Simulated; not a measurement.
## Collinear states of TiCdO3

Level of theory: DFT PBE+U, scalar-relativistic, plane waves, PAW.

```cif
data_structure
_symmetry_space_group_name_H-M 'P 1'
_symmetry_Int_Tables_number 1
_cell_length_a 3.7500
_cell_length_b 3.7500
_cell_length_c 3.7500
_cell_angle_alpha 90.000
_cell_angle_beta 90.000
_cell_angle_gamma 90.000
_cell_volume 52.73
loop_
_atom_site_label
_atom_site_type_symbol
_atom_site_fract_x
_atom_site_fract_y
_atom_site_fract_z
_atom_site_occupancy
Ti1 Ti 0.50000 0.50000 0.50000 1
Cd1 Cd 0.00000 0.00000 0.00000 1
O1 O 0.00000 0.00000 0.50000 1
O2 O 0.50000 0.00000 0.00000 1
O3 O 0.00000 0.50000 0.00000 1
```

* plane-wave cutoff: 420 eV
* Γ-centred k-mesh: 10×10×10
* occupation rule: Gaussian smearing, 0.05 eV
* U_eff on Löwdin-orthogonalised atomic d orbitals: Ti 3 eV
* list of starting moments (μB, in atom order): 1 0 0 0 0
* check for lower electronic states after the SCF: on

All runs keep this geometry, which isn't relaxed for the lowest state (largest force there 0.000 eV/Å, pressure 53.2 GPa) and needn't be a stable compound; relaxing each order would shift the differences by some 7 meV/atom, going by the pressures and a bulk modulus of about 150 GPa. A propagation vector, in units of the reciprocal vectors, doubles the cell, which takes an equally dense mesh. Site moments are spin moments in atom-centred spheres that scale with the neighbour distance. The states are those that the runs reached from these starts; a lower one can exist.

Question: Order the starts by the energy of the state that they reach, lowest first.
A. ferromagnetic
B. antiferromagnetic, doubled cell, propagation vector (1/2, 1/2, 1/2)

Answer: B (0.00 meV/atom), A (0.48 meV/atom).

```csv
start,ends,energy above lowest (meV/atom),site moments (μB),gap on mesh (eV),P (GPa)
ferromagnetic,ferromagnetic,0.48,Ti +1.46,metal,53.5
"antiferromagnetic, doubled cell, propagation vector (1/2, 1/2, 1/2)",antiferromagnetic,0.00,"Ti +1.50, Ti -1.50",metal,53.2
```

Symmetry holds off the tilts and polar distortions that many cubic perovskites undergo.

Cost: 2 runs of about 6.5 core-minutes in all, on AMD EPYC 7B13 (Zen 3) (shared hosts).